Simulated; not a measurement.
# BaMn2Sb2 (I4/mmm): reference runs

Aim: a first look at BaMn2Sb2 with PBEsol, on the cell as given and on a disturbed one.

Everything below comes from runs of the program. Logs are shortened: lines on timing, memory, paths and dates and some standing lists are left out, and cuts for length are marked.

### 1 Starting point

It takes space group I4/mmm (No. 139, tetragonal). Conventional cell: a = 4.530 Å, b = 4.530 Å, c = 12.944 Å, α = 90.00°, β = 90.00°, γ = 90.00°. Ba (site symmetry 4/mmm) has 8 Sb at 3.66 Å and 8 Mn at 3.95 Å as nearest neighbours. Sb (site symmetry 4mm) has 4 Mn at 2.70 Å as nearest neighbours. Mn (site symmetry -4m2) has 4 Sb at 2.70 Å as nearest neighbours.

The cell is a database's computed one.

### 2 Single point, PBEsol, collinear spin, ferromagnetic start

Input file input.yaml:

```yaml
crystal:
  lattice:
    - [-2.265153, 2.265153, 6.471912]
    - [2.265153, -2.265153, 6.471912]
    - [2.265153, 2.265153, -6.471912]
  atoms:
    - { symbol: Ba, position: [0.0, 0.0, 0.0] }
    - { symbol: Sb, position: [0.363767, 0.363767, 0.0] }
    - { symbol: Sb, position: [0.636233, 0.636233, 0.0] }
    - { symbol: Mn, position: [0.25, 0.75, 0.5], spin: 4.0 }
    - { symbol: Mn, position: [0.75, 0.25, 0.5], spin: 4.0 }
hamiltonian:
  xc: pbesol
  pseudopotentials: { kind: paw }
magnetization:
  spin_polarized: true
kpoints:
  mp_grid: { grid: [8, 8, 8] }
scf:
  occupations: { method: fermi_dirac, width: 0.05 }
output:
  forces: true
  stress: true
  eigenvalues: true
```

Potentials or basis: built-in PAW.

On the command line:

```sh
> dft run input.yaml --threads 2 --pin off --max-ram 5632MiB --backend cpu --events-out ev --progress --plain --runs-dir out
```

The log of the run:

```text
Warning: RAYON_NUM_THREADS=2 ignored (pool sized by the plan → 2); use --threads N
basis.fft_grid_basis auto: the FFT boxes are laid along the combinations [[1, 0, 1], [0, 1, 1], [0, 0, 1]] of the cell's own vectors, 4.530, 4.530 and 7.221 Å long. The dense box has 32×32×50 points. Along the cell's own vectors, as sized, it would have 50×50×50, 2.44 times as many. Of the 16 symmetry operations that the crystal satisfies within crystal.symmetry.tolerance (time reversal apart; of a slab, those that keep its plane) the dense box along the cell's own vectors carries 16, and the one as laid loses 12 of those. basis.fft_grid_basis: typed keeps the cell's own vectors: state it where this run's energies or levels are differenced outside the engine with another run's, or held beside a run that keeps those vectors.
Engine: dft, x86_64-unknown-linux-gnu
Pseudopotentials: kind: paw
Pseudopotential: Ba, paw, valence charge 10, recommended cutoff 420 eV (normal), Ba.paw
Pseudopotential: Sb, paw, valence charge 15, recommended cutoff 420 eV (normal), Sb.paw
Pseudopotential: Mn, paw, valence charge 15, recommended cutoff 420 eV (normal), Mn.paw
Functional definition: PBEsol
  exchange = pbesol_x
  correlation = pbesol_c
Crystal: 5 atoms, lattice volume = 132.827 Å³
Basis set: ecut = 420 eV, 2573 PW (Γ), FFT grids on a1+a3, a2+a3, a3, exchange–correlation on 64×64×100 points (8 copies of the dense FFT grid, shifted against one another)
Bands: 47, of which v1, the nominal top of the filled ones, is band 35 counted from 1 (34 counted from 0)
Symmetry: 16 space group operations
Space group: I4/mmm (ITA 139), of the structure as read, at distance tolerance 5.1e-5 Å
Magnetic group: BNS 139.531 (UNI 1191), of the structure as read, at distance tolerance 5.1e-5 Å
k-points: 59 of 512
Non-local potential: Ba, projectors of the file, l = 0: 3, l = 1: 2, l = 2: 2, l = 3: 2
Non-local potential: Sb, projectors of the file, l = 0: 2, l = 1: 2, l = 2: 2, l = 3: 2
Non-local potential: Mn, projectors of the file, l = 0: 3, l = 1: 2, l = 2: 3, l = 3: 1
PAW form: soft (Blöchl's): semilocal exchange-correlation on the pseudo side does not see the compensation charge
PAW frozen core: Ba, regenerated for the run's functional, and the local potential with it (the file was generated under x = pbe(κ = 0.804, μ = 0.2195149727645171), c = pbe(β = 0.06672455060314922))
PAW frozen core: Sb, regenerated for the run's functional, and the local potential with it (the file was generated under x = pbe(κ = 0.804, μ = 0.2195149727645171), c = pbe(β = 0.06672455060314922))
PAW frozen core: Mn, regenerated for the run's functional, and the local potential with it (the file was generated under x = pbe(κ = 0.804, μ = 0.2195149727645171), c = pbe(β = 0.06672455060314922))
PAW one-centre angular grid: Ba, 194 points (default); XC on 64 Gauss nodes
PAW one-centre angular grid: Sb, 590 points (default); XC on 64 Gauss nodes
PAW one-centre angular grid: Mn, 590 points (default); XC on 64 Gauss nodes
Initial density: superposition of atomic densities (chi_scale 0.1, normalization cell, long waves kept (reshape's long-wave potential 0.01 eV rms))
Starting moments: Σ|m| = 8 μB on 2 of 5 sites
Initial wavefunctions: pseudopotential atomic-orbital guess
Functional: x = pbesol(κ = 0.804, μ = 0.12345679012345678), c = pbesol(β = 0.046)
[... 24 lines left out ...]
Per-site moments (μB) at R_I (Å): [(0.04844089696195092, 1.5083817653356155), (-0.04968026744297408, 1.1144685909471637), (-0.04968026744297459, 1.1144685909471637), (3.590056905619232, 1.1144685909471637), (3.5900569056192326, 1.1144685909471637)]
Free energy (F): -26417.476359 eV
Harris-Foulkes:  -26417.476359 eV  (|F-HF|=6.32e-9)
Internal energy: -26417.436162 eV  (E = F + TS)
E sigma→0 (E₀):  -26417.456261 eV
Entropy (-TS):   -0.040197 eV (-8.039 meV/atom)
Fermi energy:    10.558747 eV
--- Per-component energies (eV) ---
  E_band       = -949.096937
  E_kinetic    = 1189.525812
  E_local      = -9379.436874  (includes V_loc(G=0)·N_el)
  E_nonlocal   = 1290.088426
  E_hartree    = 4103.864551
  E_xc         = -664.085955
  E_vxc        = -614.551962  (∫ρ·V_xc dr)
  E_paw        = -16693.987595  (= ΣΔE_a)
  E_vpaw       = -1642.458210  (= ΣTr[D̂ρ^β])
  E_aug_tail   = -0.000026  (compensation charges beyond the density's cutoff)
  E_ewald      = -6264.558950
  E_core_change = 1.154448  (= ΣΔE_core)
  E_smearing   = -0.040197  (= −TS)
  E_closure    = 0.000000  (closes the sum)
  Σ components = -26417.476359   (vs F -26417.476359, Δ=0.00e0)
--- Forces (eV/Å), atoms counted from 1 ---
  atom   1  Ba     0.00000000     0.00000000    -0.00000000
  atom   2  Sb     0.00000000    -0.00000000    -0.14199229
  atom   3  Sb    -0.00000000    -0.00000000     0.14199229
  atom   4  Mn     0.00000000    -0.00000000     0.00000000
  atom   5  Mn     0.00000000    -0.00000000     0.00000000
  max |Σ_I F_I| component: 7.81e-18 eV/Å
--- Stress (GPa, compression-positive) ---
       -2.921694       0.000000       0.000000
        0.000000      -2.921694       0.000000
        0.000000       0.000000      -2.508506
  P = ⅓ Tr σ = -2.7840 GPa (-27.840 kbar)
--- Band table (eV; the first three rows and the last of 118) ---
  k-point 0 ↑: bands = ["-70.2144", "-70.2111", "-39.2611", "-39.2568", "-39.0274", "-39.0274", "-39.0041", "-39.0041", "-18.0123", "-18.0123", "-18.0091", "-18.0079", "-18.0079", "-17.9872", "-17.9812", "-17.9795", "-17.9563", "-17.9535", "-17.5175", "-2.7896", "-2.6881", "-2.6881", "-0.0850", "1.6649", "5.5399", "6.9935", "6.9935", "7.2350", "7.5331", "7.7249", "7.7249", "8.1325", "8.2701", "8.6572", "8.9885", "8.9885", "9.1916", "10.6968", "11.4055", "11.4055", "12.6018", "12.6762", "13.0220", "13.7452", "14.1470", "14.4928", "14.9694"]
  k-point 1 ↑: bands = ["-70.2141", "-70.2114", "-39.2608", "-39.2571", "-39.0278", "-39.0237", "-39.0079", "-39.0038", "-18.0141", "-18.0125", "-18.0087", "-18.0083", "-18.0077", "-17.9870", "-17.9805", "-17.9791", "-17.9565", "-17.9538", "-17.5123", "-2.7661", "-2.7641", "-2.7236", "0.1312", "1.6225", "5.7414", "6.7549", "7.0570", "7.3100", "7.3113", "7.6122", "7.7796", "8.1509", "8.2691", "8.5503", "8.5681", "8.8749", "9.3964", "10.2267", "10.5185", "12.2062", "12.6149", "13.2238", "13.4956", "13.7982", "14.4965", "14.8282", "14.9145"]
  k-point 2 ↑: bands = ["-70.2135", "-70.2119", "-39.2600", "-39.2578", "-39.0287", "-39.0170", "-39.0148", "-39.0031", "-18.0168", "-18.0127", "-18.0093", "-18.0083", "-18.0072", "-17.9863", "-17.9787", "-17.9781", "-17.9580", "-17.9546", "-17.5000", "-2.8817", "-2.8080", "-2.7156", "0.5850", "1.5660", "5.8193", "6.4673", "6.6827", "7.2361", "7.5179", "7.7657", "7.8294", "8.0347", "8.1506", "8.3631", "8.3866", "8.5482", "9.4153", "9.7142", "9.9827", "11.9028", "13.0094", "13.4208", "13.4553", "13.7149", "14.3444", "14.8152", "15.6858"]
  k-point 58 ↓: bands = ["-66.4056", "-66.4018", "-35.4202", "-35.4146", "-35.3359", "-35.3359", "-35.3077", "-35.3077", "-18.0242", "-18.0242", "-18.0228", "-18.0160", "-18.0160", "-17.9997", "-17.9908", "-17.9876", "-17.9719", "-17.9704", "-17.4974", "-2.8372", "-2.6450", "-2.6450", "0.7077", "0.9000", "7.2351", "8.2017", "8.4739", "8.4739", "8.4908", "8.4908", "10.1732", "10.2209", "10.4567", "11.8232", "11.8232", "11.8884", "12.0723", "12.5517", "12.5570", "13.3247", "13.3247", "13.9417", "14.1933", "14.4152", "15.1328", "15.1328", "15.1503"]
```

It took 17 s on 2 threads of Intel Xeon 6975P-C (Granite Rapids), shared host; peak memory 0.83 GiB.

What came out:

| Item | Value |
| --- | --- |
| Free energy | -26417.4764 eV |
| Pressure | -2.8 GPa |
| Largest force | 0.142 eV/Å |
| Band gap on the k mesh | none (metal or under the smearing width) |
| Net moment | 7.66 μB per cell |
| Absolute moment | 8.06 μB per cell |
| Site moments | Ba +0.05; Sb -0.05; Mn +3.59 μB |

Forces in eV/Å, atoms in the order of the input:
```
Ba   0.000  0.000  0.000
Sb   0.000  0.000 -0.142
Sb   0.000  0.000  0.142
Mn   0.000  0.000  0.000
Mn   0.000  0.000  0.000
```

Stress tensor (GPa, compression positive):
```
-2.92  0.00  0.00
 0.00 -2.92  0.00
 0.00  0.00 -2.51
```

Caveat: the magnetic or orbital state may not be the lowest; only a ferromagnetic start was run, and an antiferromagnetic order may lie lower in energy; the PAW data sets come from PBE, with cores solved anew for the run's functional, which leaves a small shift of forces and pressure. The run has no spin-orbit coupling, so splittings on Ba, Sb are missing.

### 3 Single point, PBEsol, collinear spin, ferromagnetic start (atoms moved at random, drawn with an rms of 0.05 Å)

Input file input.yaml:

```yaml
crystal:
  lattice:
    - [-2.265153, 2.265153, 6.471912]
    - [2.265153, -2.265153, 6.471912]
    - [2.265153, 2.265153, -6.471912]
  atoms:
    - { symbol: Ba, position: [-0.002182, -0.009912, -0.006813] }
    - { symbol: Sb, position: [0.364413, 0.363727, -0.008859] }
    - { symbol: Sb, position: [0.630183, 0.635199, -0.009778] }
    - { symbol: Mn, position: [0.243173, 0.747528, 0.498273], spin: 4.0 }
    - { symbol: Mn, position: [0.750704, 0.250447, 0.49731], spin: 4.0 }
hamiltonian:
  xc: pbesol
  pseudopotentials: { kind: paw }
magnetization:
  spin_polarized: true
kpoints:
  mp_grid: { grid: [8, 8, 8] }
scf:
  occupations: { method: fermi_dirac, width: 0.05 }
output:
  forces: true
  stress: true
  eigenvalues: true
  write_density: true
  write_potential: true
  elf: true
  volumetric_format: npy
```

Potentials or basis: built-in PAW.

On the command line:

```sh
> dft run input.yaml --threads 2 --pin off --max-ram 5632MiB --backend cpu --events-out ev --progress --plain --runs-dir out
```

Wall time 3.9 min (2 threads of Intel Xeon 6975P-C (Granite Rapids), shared host); peak memory 3.1 GiB.

The run converged. Its results:

```
Free energy            : -26417.9048 eV
Pressure               : -2.9 GPa
Largest force          : 0.597 eV/Å
Band gap on the k mesh : none (metal or under the smearing width)
Net moment             : 0.00 μB per cell
Absolute moment        : 8.22 μB per cell
Site moments           : Ba -0.00; Sb -0.00, +0.00; Mn +3.65, -3.67 μB
```

Forces on the atoms (eV/Å):
```
Ba   0.039 -0.055  0.090
Sb   0.083  0.070 -0.587
Sb   0.000  0.148  0.096
Mn  -0.093 -0.105  0.352
Mn  -0.030 -0.058  0.049
```

Stress tensor (GPa, compression positive):
```
-4.07 -0.01  0.12
-0.01 -3.24 -0.10
 0.12 -0.10 -1.27
```

Levels at points of the mesh, in eV from the Fermi level:
Spin up:
| k point | band 33 | band 34 | band 35 | band 36 | band 37 | band 38 |
| --- | --- | --- | --- | --- | --- | --- |
| (0.00, 0.00, 0.00) | -0.55 | -0.53 | -0.15 | 0.22 | 0.41 | 0.99 |
| (0.00, 0.00, -0.50) | -1.91 | -1.83 | -0.83 | 0.09 | 0.68 | 0.76 |
| (0.00, -0.50, 0.00) | -1.56 | -1.02 | -0.47 | 0.36 | 0.74 | 1.03 |
| (0.00, -0.50, -0.50) | -1.45 | -0.96 | -0.50 | 0.42 | 0.79 | 0.93 |
| (-0.50, 0.00, 0.00) | -1.42 | -1.02 | -0.51 | 0.43 | 0.81 | 0.93 |
| (-0.50, 0.00, -0.50) | -1.53 | -1.05 | -0.46 | 0.37 | 0.75 | 1.02 |
| (-0.50, -0.50, 0.00) | -1.91 | -1.83 | -0.83 | 0.09 | 0.68 | 0.76 |
| (-0.50, -0.50, -0.50) | -1.26 | -0.42 | -0.41 | 0.04 | 0.17 | 1.00 |
Spin down:
| k point | band 31 | band 32 | band 33 | band 34 | band 35 | band 36 | band 37 | band 38 | band 39 | band 40 |
| --- | --- | --- | --- | --- | --- | --- | --- | --- | --- | --- |
| (0.00, 0.00, 0.00) | -2.22 | -2.12 | -0.55 | -0.51 | -0.16 | 0.23 | 0.41 | 0.99 | 1.94 | 2.00 |
| (0.00, 0.00, -0.50) | -2.55 | -2.51 | -1.92 | -1.84 | -0.85 | 0.10 | 0.68 | 0.74 | 0.92 | 1.29 |
| (0.00, -0.50, 0.00) | -2.45 | -1.84 | -1.52 | -1.03 | -0.51 | 0.46 | 0.83 | 0.93 | 1.43 | 1.70 |
| (0.00, -0.50, -0.50) | -2.43 | -1.77 | -1.43 | -1.03 | -0.50 | 0.37 | 0.71 | 1.00 | 1.40 | 1.75 |
| (-0.50, 0.00, 0.00) | -2.42 | -1.75 | -1.46 | -0.98 | -0.45 | 0.33 | 0.70 | 1.01 | 1.41 | 1.69 |
| (-0.50, 0.00, -0.50) | -2.44 | -1.82 | -1.54 | -1.01 | -0.49 | 0.43 | 0.83 | 0.95 | 1.44 | 1.68 |
| (-0.50, -0.50, 0.00) | -2.53 | -2.52 | -1.92 | -1.84 | -0.85 | 0.10 | 0.69 | 0.73 | 0.92 | 1.29 |
| (-0.50, -0.50, -0.50) | -2.08 | -1.67 | -1.27 | -0.43 | -0.39 | 0.07 | 0.13 | 0.99 | 1.52 | 2.24 |

Caveat: the PAW data sets come from PBE, with cores solved anew for the run's functional, which leaves a small shift of forces and pressure; the starting moments weren't kept.
